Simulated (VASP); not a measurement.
Here is a VASP 6.6.1 calculation.

File INCAR:

```
  ALGO = Normal
  EDIFF = 1E-6
  ENCUT = 520
  GGA = PE
  ISIF = 2
  ISMEAR = 0
  LASPH = T
  LCHARG = F
  LREAL = F
  LWAVE = F
  NBANDS = 9
  NELM = 80
  PREC = Accurate
  SIGMA = 0.1
```

KPOINTS

```
Automatic mesh
0
Gamma
  2 2 2
  0.5 0.5 0.5
```

POSCAR

```
Se
1.0
   -1.7034486149      1.7034486149      1.7034486149
    1.7034486149     -1.7034486149      1.7034486149
    1.7034486149      1.7034486149     -1.7034486149
Se
1
Direct
    0.0000000000      0.0000000000      0.0000000000
```

Potentials or basis: VASP PAW PBE potentials, release 64 (Se).

Launch:

```console
$ cat potpaw_PBE.64/Se/POTCAR > POTCAR
$ mpirun -np 1 vasp_std > vasp.out
```

What does it give for the pressure?

32.6 GPa.

What does it give for the band gap on the k mesh?

None (metal or under the smearing width).

Caveat: the k mesh is coarse (spacing up to 1.30 Å⁻¹), so the values aren't converged; the pressure on the cell as given is tens of GPa.

Time and hardware: the PBE single point behind this took 7.7 s on one MPI rank of Intel Xeon Platinum 8488C (Sapphire Rapids). The host was shared with other jobs, which can slow a run.
